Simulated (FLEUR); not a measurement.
# Cr2C (P-3m1) in FLEUR: a series of runs

One crystal, Cr2C, is run at these levels: LDA; tasks: band structure, equation of state.

Program: FLEUR MaX-R8.1 (later development tree). These are calculated values, not measurements. Logs are shortened: lines on timing, memory, paths and dates and some standing lists are left out, and cuts for length are marked.

**1. The structure**

Symmetry: P-3m1, No. 164, trigonal system. Conventional cell: a = 2.816 Å, b = 2.816 Å, c = 4.231 Å, α = 90.00°, β = 90.00°, γ = 120.00°. Cr (site symmetry 3m) has 3 C at 1.95 Å as nearest neighbours. C (site symmetry -3m) has 6 Cr at 1.95 Å as nearest neighbours.

The cell comes from a database or a generator and needn't be the stable form of this composition.

**2. Band structure, LDA, collinear spin, ferromagnetic start**

The input, inp.xml:

```xml
<?xml version="1.0" encoding="UTF-8" standalone="no"?>
<fleurInput fleurInputVersion="0.39">
   <comment>
      Cr2C                                                                                                
   </comment>
   <calculationSetup>
      <cutoffs Kmax="5.08" Gmax="15.7" GmaxXC="15.7" numbands="0"/>
      <scfLoop itmax="60" minDistance="0.00001" maxIterBroyd="15" imix="Anderson" alpha="0.05" precondParam="0.0" spinf="2.0" sdNocoIR="T"/>
      <coreElectrons ctail="T" frcor="F" kcrel="0" coretail_lmax="0"/>
      <xcFunctional name="vwn" relativisticCorrections="F"/>
      <magnetism jspins="2"/>
      <soc l_soc="F" theta="0.0" phi="0.0" spav="F"/>
      <expertModes spex="0" secvar="F"/>
      <geometryOptimization l_f="F" forcealpha="1.0" forcemix="BFGS" epsdisp="0.00001" epsforce="0.00001"/>
      <ldaU l_linMix="F" mixParam="0.05" spinf="1.0"/>
   </calculationSetup>
   <cell>
      <bzIntegration valenceElectrons="32.0" mode="hist" fermiSmearingEnergy="0.00183747">
         <kPointListSelection listName="default-1"/>
         <!-- k-points included here -->
         <xi:include xmlns:xi="http://www.w3.org/2001/XInclude" href="kpts.xml"> </xi:include>
      </bzIntegration>
      <!-- symmetry operations included here -->
      <xi:include xmlns:xi="http://www.w3.org/2001/XInclude" href="sym.xml"> </xi:include>
      <bulkLattice scale="1.0">
[... 33 lines left out ...]
         </electronConfig>
         <energyParameters s="2" p="2" d="3" f="4"/>
         <lo type="SCLO" l="0" n="2" eDeriv="2"/>
         <lo type="SCLO" l="1" n="2" eDeriv="2"/>
         <lo type="SCLO" l="2" n="3" eDeriv="2"/>
      </species>
   </atomSpecies>
   <atomGroups>
      <atomGroup species="Chromium (3.001">
         <relPos label="                   1">1.000/3.000 -1.000/3.000 -.2467073000</relPos>
         <relPos label="                   2">-1.000/3.000 1.000/3.000 .2467073000</relPos>
         <force calculate="T" relaxXYZ="TTT"/>
      </atomGroup>
      <atomGroup species="Carbon (C)">
         <relPos label="                   3">.0000000000 .0000000000 1.000/2.000</relPos>
         <force calculate="T" relaxXYZ="TTT"/>
      </atomGroup>
   </atomGroups>
   <output dos="F" band="F" slice="F">
      <checks vchk="F" cdinf="F"/>
      <bandDOS minEnergy="-.5*Htr" maxEnergy="0.5*Htr" sigma="0.015" storeEVData="T"/>
      <vacuumDOS vacdos="F" integ="F" star="F" nstars="0" locx1="0.0" locy1="0.0" locx2="0.0" locy2="0.0" nstm="0" tworkf="0.0"/>
      <unfoldingBand unfoldBand="F" supercellX="1" supercellY="1" supercellZ="1"/>
      <plotting iplot="0" polar="F">
         <plot TwoD="T" vec1="  1.0  0.0  0.0" vec2="  0.0  1.0  0.0" vec3="  0.0  0.0  1.0" zero="  0.0  0.0  0.0" file="plot"/>
      </plotting>
      <chargeDensitySlicing numkpt="0" minEigenval="0.0" maxEigenval="0.0" nnne="0" pallst="F"/>
      <specialOutput eonly="F"/>
      <moessbauerParams electricFieldGradient="T" isomerShift="T" coreHyperfine="T" valenceHyperfine="T"/>
      <magneticCircularDichroism mcd="F" energyLo="-10.0" energyUp="0.0"/>
   </output>
  <!-- We include the file relax.xml here to enable relaxations (see documentation) -->
  <xi:include xmlns:xi="http://www.w3.org/2001/XInclude" href="relax.xml"> <xi:fallback/> </xi:include>
</fleurInput>
```

The input, crystal.txt:

```
Cr2C
&input cartesian=F /
2.8155361820  0.0000000000  0.0000000000
-1.4077680910  2.4383258589  0.0000000000
0.0000000000  0.0000000000  4.2309159700
1.8897261246
1.0 1.0 1.0

3
24 0.3333333333  0.6666666667  0.7532927000 : 3.001
24 0.6666666667  0.3333333333  0.2467073000 : 3.001
6 0.0000000000  0.0000000000  0.5000000000

&kpt div1=11 div2=11 div3=6 gamma=T /
```

The input, inp.xml (bands):

```
<?xml version="1.0" encoding="UTF-8" standalone="no"?>
<fleurInput fleurInputVersion="0.39">
   <comment>
      Cr2C                                                                                                
   </comment>
   <calculationSetup>
      <cutoffs Kmax="5.08" Gmax="15.7" GmaxXC="15.7" numbands="0"/>
      <scfLoop itmax="60" minDistance="0.00001" maxIterBroyd="15" imix="Anderson" alpha="0.05" precondParam="0.0" spinf="2.0" sdNocoIR="T"/>
      <coreElectrons ctail="T" frcor="F" kcrel="0" coretail_lmax="0"/>
      <xcFunctional name="vwn" relativisticCorrections="F"/>
      <magnetism jspins="2"/>
      <soc l_soc="F" theta="0.0" phi="0.0" spav="F"/>
      <expertModes spex="0" secvar="F"/>
      <geometryOptimization l_f="F" forcealpha="1.0" forcemix="BFGS" epsdisp="0.00001" epsforce="0.00001"/>
      <ldaU l_linMix="F" mixParam="0.05" spinf="1.0"/>
   </calculationSetup>
   <cell>
      <bzIntegration valenceElectrons="32.0" mode="hist" fermiSmearingEnergy="0.00183747">
         <kPointListSelection listName="path-1"/>
         <!-- k-points included here -->
         <xi:include xmlns:xi="http://www.w3.org/2001/XInclude" href="kpts.xml"> </xi:include>
      </bzIntegration>
      <!-- symmetry operations included here -->
      <xi:include xmlns:xi="http://www.w3.org/2001/XInclude" href="sym.xml"> </xi:include>
      <bulkLattice scale="1.0">
[... 33 lines left out ...]
         </electronConfig>
         <energyParameters s="2" p="2" d="3" f="4"/>
         <lo type="SCLO" l="0" n="2" eDeriv="2"/>
         <lo type="SCLO" l="1" n="2" eDeriv="2"/>
         <lo type="SCLO" l="2" n="3" eDeriv="2"/>
      </species>
   </atomSpecies>
   <atomGroups>
      <atomGroup species="Chromium (3.001">
         <relPos label="                   1">1.000/3.000 -1.000/3.000 -.2467073000</relPos>
         <relPos label="                   2">-1.000/3.000 1.000/3.000 .2467073000</relPos>
         <force calculate="T" relaxXYZ="TTT"/>
      </atomGroup>
      <atomGroup species="Carbon (C)">
         <relPos label="                   3">.0000000000 .0000000000 1.000/2.000</relPos>
         <force calculate="T" relaxXYZ="TTT"/>
      </atomGroup>
   </atomGroups>
   <output dos="F" band="T" slice="F">
      <checks vchk="F" cdinf="F"/>
      <bandDOS minEnergy="-.5*Htr" maxEnergy="0.5*Htr" sigma="0.015" storeEVData="T"/>
      <vacuumDOS vacdos="F" integ="F" star="F" nstars="0" locx1="0.0" locy1="0.0" locx2="0.0" locy2="0.0" nstm="0" tworkf="0.0"/>
      <unfoldingBand unfoldBand="F" supercellX="1" supercellY="1" supercellZ="1"/>
      <plotting iplot="0" polar="F">
         <plot TwoD="T" vec1="  1.0  0.0  0.0" vec2="  0.0  1.0  0.0" vec3="  0.0  0.0  1.0" zero="  0.0  0.0  0.0" file="plot"/>
      </plotting>
      <chargeDensitySlicing numkpt="0" minEigenval="0.0" maxEigenval="0.0" nnne="0" pallst="F"/>
      <specialOutput eonly="F"/>
      <moessbauerParams electricFieldGradient="T" isomerShift="T" coreHyperfine="T" valenceHyperfine="T"/>
      <magneticCircularDichroism mcd="F" energyLo="-10.0" energyUp="0.0"/>
   </output>
  <!-- We include the file relax.xml here to enable relaxations (see documentation) -->
  <xi:include xmlns:xi="http://www.w3.org/2001/XInclude" href="relax.xml"> <xi:fallback/> </xi:include>
</fleurInput>
```

Potentials or basis: all-electron, FLAPW.

On the command line:

```
> inpgen -f crystal.txt -profile fastHighL
> # inp.xml edited to the form shown
> fleur_MPI
> fleur_MPI   # second run, on inp.xml (bands)
```

What it wrote:

```text
Welcome to FLEUR        (www.flapw.de)
      MaX-Release 8.1          (www.max-centre.eu)

 ========== k-point set info ==========
 Selected k-point list: default-1
 k-point list type: mesh
 11 x 11 x 6
 Number of k points: 84

 ------------Calculation Setup---------------------------
 Number of MPI-tasks      :            1
 Number of PE/node        :            1
 Number of OMP-threads    :            1
 Most efficient MPI parallelization for:
           1           2           3           4           6           7          12          14          21          28          42          84
 Additional eigenvalue parallelization possible
 Number of basis functions:          561
 Approximate size of matrices (H+S) per k-point:         0.005 GB
 --------------------------------------------------------
 Iteration:     1   Distance:      52.25427721 me/bohr^3
 Iteration:     2   Distance:      42.31277699 me/bohr^3
 Iteration:     3   Distance:      23.40932097 me/bohr^3
 Iteration:     4   Distance:      25.88917689 me/bohr^3
 Iteration:     5   Distance:      13.27984835 me/bohr^3
 Iteration:     6   Distance:      19.94280650 me/bohr^3
 Iteration:     7   Distance:      18.52453633 me/bohr^3
 Iteration:     8   Distance:       6.77963021 me/bohr^3
 Iteration:     9   Distance:       5.56435930 me/bohr^3
 Iteration:    10   Distance:       3.35055892 me/bohr^3
 Iteration:    11   Distance:       4.12134540 me/bohr^3
 Iteration:    12   Distance:       0.88234802 me/bohr^3
 Iteration:    13   Distance:       0.93214101 me/bohr^3
 Iteration:    14   Distance:       0.17225747 me/bohr^3
 Iteration:    15   Distance:       0.32185585 me/bohr^3
 Iteration:    16   Distance:       0.31289418 me/bohr^3
 Iteration:    17   Distance:       0.13377643 me/bohr^3
 Iteration:    18   Distance:       0.05191046 me/bohr^3
 Iteration:    19   Distance:       0.02880578 me/bohr^3
 Iteration:    20   Distance:       0.02318852 me/bohr^3
 Iteration:    21   Distance:       0.01297275 me/bohr^3
 Iteration:    22   Distance:       0.00369008 me/bohr^3
 Iteration:    23   Distance:       0.00464007 me/bohr^3
 Iteration:    24   Distance:       0.00055419 me/bohr^3
 Iteration:    25   Distance:       0.00015949 me/bohr^3
 Iteration:    26   Distance:       0.00019400 me/bohr^3
 Iteration:    27   Distance:       0.00004006 me/bohr^3
 Iteration:    28   Distance:       0.00001146 me/bohr^3
 Iteration:    29   Distance:       0.00001101 me/bohr^3
 Iteration:    30   Distance:       0.00001064 me/bohr^3
 Iteration:    31   Distance:       0.00000791 me/bohr^3

 ********************************************************************
 Run finished successfully
 Stop message:
   all done
 ********************************************************************
```

Run time: 6.1 min. Hardware: 1 thread of Arm Neoverse V2, shared host; peak memory 0.09 GiB.

Results:

| Quantity | Value |
| --- | --- |
| Free energy | -58113.1513 eV |
| Band gap along the path | none (metal or under the smearing width) |
| Net moment | 0.00 μB per cell |
| Valence electrons inside the program's atomic spheres | Cr 11.72; C 2.46 (radii Cr 1.93, C 1.48 bohr) |

Levels at the corners of the path, in eV from the Fermi level:
Spin up:
```csv
point,band 12,band 13,band 14,band 15,band 16,band 17,band 18,band 19,band 20,band 21
Γ,-3.94,-2.32,-0.88,-0.88,-0.82,-0.78,-0.78,0.38,0.38,2.48
M,-4.39,-3.75,-2.40,-1.01,0.69,1.07,1.42,1.91,1.95,2.33
K,-4.17,-2.98,-2.33,-2.33,1.00,1.00,1.13,1.63,1.63,2.46
Γ,-3.94,-2.32,-0.88,-0.88,-0.82,-0.78,-0.78,0.38,0.38,2.48
A,-4.21,-1.92,-1.53,-1.48,-1.48,0.38,0.38,0.73,0.73,4.40
L,-4.01,-2.74,-1.95,-1.17,-0.37,0.64,0.85,1.10,1.60,2.22
H,-4.74,-1.83,-1.83,-1.83,-0.28,0.44,0.44,2.21,2.21,3.79
A,-4.21,-1.92,-1.53,-1.48,-1.48,0.38,0.38,0.73,0.73,4.40
L,-4.01,-2.74,-1.95,-1.17,-0.37,0.64,0.85,1.10,1.60,2.22
M,-4.39,-3.75,-2.40,-1.01,0.69,1.07,1.42,1.91,1.95,2.33
K,-4.17,-2.98,-2.33,-2.33,1.00,1.00,1.13,1.63,1.63,2.46
H,-4.74,-1.83,-1.83,-1.83,-0.28,0.44,0.44,2.21,2.21,3.79
```
Spin down:
| point | band 14 | band 15 | band 16 | band 17 | band 18 | band 19 |
| --- | --- | --- | --- | --- | --- | --- |
| Γ | -0.88 | -0.88 | -0.82 | -0.78 | -0.78 | 0.38 |
| M | -2.40 | -1.01 | 0.69 | 1.07 | 1.42 | 1.91 |
| K | -2.33 | -2.33 | 1.00 | 1.00 | 1.13 | 1.63 |
| Γ | -0.88 | -0.88 | -0.82 | -0.78 | -0.78 | 0.38 |
| A | -1.53 | -1.48 | -1.48 | 0.38 | 0.38 | 0.73 |
| L | -1.95 | -1.17 | -0.37 | 0.64 | 0.85 | 1.10 |
| H | -1.83 | -1.83 | -0.28 | 0.44 | 0.44 | 2.21 |
| A | -1.53 | -1.48 | -1.48 | 0.38 | 0.38 | 0.73 |
| L | -1.95 | -1.17 | -0.37 | 0.64 | 0.85 | 1.10 |
| M | -2.40 | -1.01 | 0.69 | 1.07 | 1.42 | 1.91 |
| K | -2.33 | -2.33 | 1.00 | 1.00 | 1.13 | 1.63 |
| H | -1.83 | -1.83 | -0.28 | 0.44 | 0.44 | 2.21 |

Core levels (eV from the Fermi level):
```csv
atom,levels
1 Cr,"1s1/2 -5863.4, 2s1/2 -663.9, 2p1/2 -564.4, 2p3/2 -555.8"
2 Cr,"1s1/2 -5863.4, 2s1/2 -663.9, 2p1/2 -564.4, 2p3/2 -555.8"
3 C,1s1/2 -263.0
```

Caveat: the starting moments collapsed, and a magnetic state may lie lower.

**3. Equation of state, LDA, collinear spin, ferromagnetic start, 9.10 Å³/atom (volume scaled by 0.94)**

Changes to inp.xml since step 2:

```diff
@@ -6,3 +6,3 @@
    <calculationSetup>
-      <cutoffs Kmax="5.08" Gmax="15.7" GmaxXC="15.7" numbands="0"/>
+      <cutoffs Kmax="5.24" Gmax="16.2" GmaxXC="16.2" numbands="0"/>
       <scfLoop itmax="60" minDistance="0.00001" maxIterBroyd="15" imix="Anderson" alpha="0.05" precondParam="0.0" spinf="2.0" sdNocoIR="T"/>
@@ -24,3 +24,3 @@
       <xi:include xmlns:xi="http://www.w3.org/2001/XInclude" href="sym.xml"> </xi:include>
-      <bulkLattice scale="1.0">
+      <bulkLattice scale="0.9795861087">
          <bravaisMatrix>
@@ -34,3 +34,3 @@
       <species name="Chromium (3.001" element="Cr" atomicNumber="24">
-         <mtSphere radius="1.93" gridPoints="639" logIncrement="0.019"/>
+         <mtSphere radius="1.87" gridPoints="639" logIncrement="0.019"/>
          <atomicCutoffs lmax="8" lnonsphr="8"/>
@@ -51,3 +51,3 @@
       <species name="Carbon (C)" element="C" atomicNumber="6">
-         <mtSphere radius="1.48" gridPoints="489" logIncrement="0.021"/>
+         <mtSphere radius="1.43" gridPoints="489" logIncrement="0.021"/>
          <atomicCutoffs lmax="8" lnonsphr="8"/>
```

Potentials or basis: all-electron, FLAPW.

On the command line:

```
> inpgen -f crystal.txt -profile fastHighL
> # inp.xml edited to the form shown
> fleur_MPI
```

Run time: 5.6 min. Hardware: 1 thread of Arm Neoverse V2, shared host; peak memory 0.09 GiB.

Results (log left out):

- Free energy: -58113.1830 eV
- Band gap on the k mesh: none (metal or under the smearing width)
- Net moment: 0.00 μB per cell
- Valence electrons inside the program's atomic spheres: Cr 11.59; C 2.35 (radii Cr 1.87, C 1.43 bohr)

Caveat: the starting moments collapsed, and a magnetic state may lie lower.

**4. Equation of state, LDA, collinear spin, ferromagnetic start, 9.29 Å³/atom (volume scaled by 0.96)**

Changes to inp.xml since step 3:

```diff
@@ -24,3 +24,3 @@
       <xi:include xmlns:xi="http://www.w3.org/2001/XInclude" href="sym.xml"> </xi:include>
-      <bulkLattice scale="0.9795861087">
+      <bulkLattice scale="0.9864848297">
          <bravaisMatrix>
```

On the command line:

```
> inpgen -f crystal.txt -profile fastHighL
> # inp.xml edited to the form shown
> fleur_MPI
```

Run time: 6 min. Hardware: 1 thread of Arm Neoverse V2, shared host; peak memory 0.09 GiB.

The run converged. Its results:

| Quantity | Value |
| --- | --- |
| Free energy | -58113.1967 eV |
| Band gap on the k mesh | none (metal or under the smearing width) |
| Net moment | 0.00 μB per cell |
| Valence electrons inside the program's atomic spheres | Cr 11.57; C 2.33 (radii Cr 1.87, C 1.43 bohr) |

Caveat: the starting moments collapsed, and a magnetic state may lie lower.

**5. Equation of state, LDA, collinear spin, ferromagnetic start, 9.68 Å³/atom**

Changes to inp.xml since step 4:

```diff
@@ -24,3 +24,3 @@
       <xi:include xmlns:xi="http://www.w3.org/2001/XInclude" href="sym.xml"> </xi:include>
-      <bulkLattice scale="0.9864848297">
+      <bulkLattice scale="1.0000000000">
          <bravaisMatrix>
```

On the command line:

```
> inpgen -f crystal.txt -profile fastHighL
> # inp.xml edited to the form shown
> fleur_MPI
```

Wall time 6.5 min (1 thread of Arm Neoverse V2, shared host); peak memory 0.09 GiB.

Results (log left out):

* Free energy: -58113.1513 eV
* Band gap on the k mesh: none (metal or under the smearing width)
* Net moment: 0.00 μB per cell
* Valence electrons inside the program's atomic spheres: Cr 11.53; C 2.30 (radii Cr 1.87, C 1.43 bohr)

Caveat: the starting moments collapsed, and a magnetic state may lie lower.

**6. Equation of state, LDA, collinear spin, ferromagnetic start, 10.07 Å³/atom (volume scaled by 1.04)**

Changes to inp.xml since step 5:

```diff
@@ -24,3 +24,3 @@
       <xi:include xmlns:xi="http://www.w3.org/2001/XInclude" href="sym.xml"> </xi:include>
-      <bulkLattice scale="1.0000000000">
+      <bulkLattice scale="1.0131594038">
          <bravaisMatrix>
```

Potentials or basis: all-electron, FLAPW.

On the command line:

```
> inpgen -f crystal.txt -profile fastHighL
> # inp.xml edited to the form shown
> fleur_MPI
```

Wall time 6.9 min (1 thread of Arm Neoverse V2, shared host); peak memory 0.1 GiB.

Results (log left out):

| Item | Value |
| --- | --- |
| Free energy | -58113.0244 eV |
| Band gap on the k mesh | none (metal or under the smearing width) |
| Net moment | 0.00 μB per cell |
| Valence electrons inside the program's atomic spheres | Cr 11.50; C 2.26 (radii Cr 1.87, C 1.43 bohr) |

Caveat: the starting moments collapsed, and a magnetic state may lie lower.

**7. Equation of state, LDA, collinear spin, ferromagnetic start, 10.26 Å³/atom (volume scaled by 1.06)**

Changes to inp.xml since step 6:

```diff
@@ -24,3 +24,3 @@
       <xi:include xmlns:xi="http://www.w3.org/2001/XInclude" href="sym.xml"> </xi:include>
-      <bulkLattice scale="1.0131594038">
+      <bulkLattice scale="1.0196128224">
          <bravaisMatrix>
```

On the command line:

```
> inpgen -f crystal.txt -profile fastHighL
> # inp.xml edited to the form shown
> fleur_MPI
```

Wall time 6.9 min (1 thread of Arm Neoverse V2, shared host); peak memory 0.1 GiB.

It converged, with:

* Free energy: -58112.9358 eV
* Band gap on the k mesh: none (metal or under the smearing width)
* Net moment: 0.00 μB per cell
* Valence electrons inside the program's atomic spheres: Cr 11.49; C 2.25 (radii Cr 1.87, C 1.43 bohr)

Caveat: the starting moments collapsed, and a magnetic state may lie lower.

**8. Equation of state, LDA, collinear spin, program default start**

Potentials or basis: all-electron, FLAPW.

This step only gathers the single runs of the series.

Results:

| Item | Value |
| --- | --- |
| Equilibrium volume | 9.30 Å³/atom |
| Bulk modulus at fixed shape and positions | 333 GPa |
| Pressure derivative of the bulk modulus | 4.3 (rough: it moves with the points fitted) |

Energy against volume, from the lowest point:
```
volume (Å³/atom)  energy (meV/atom)
           9.101               4.57
           9.295               0.00
           9.682              15.14
          10.069              57.42
          10.263              86.97
```

Caveat: the cell was scaled at fixed shape and fractional positions, which overstates the stiffness of a crystal with free parameters, most of all of layers and chains.
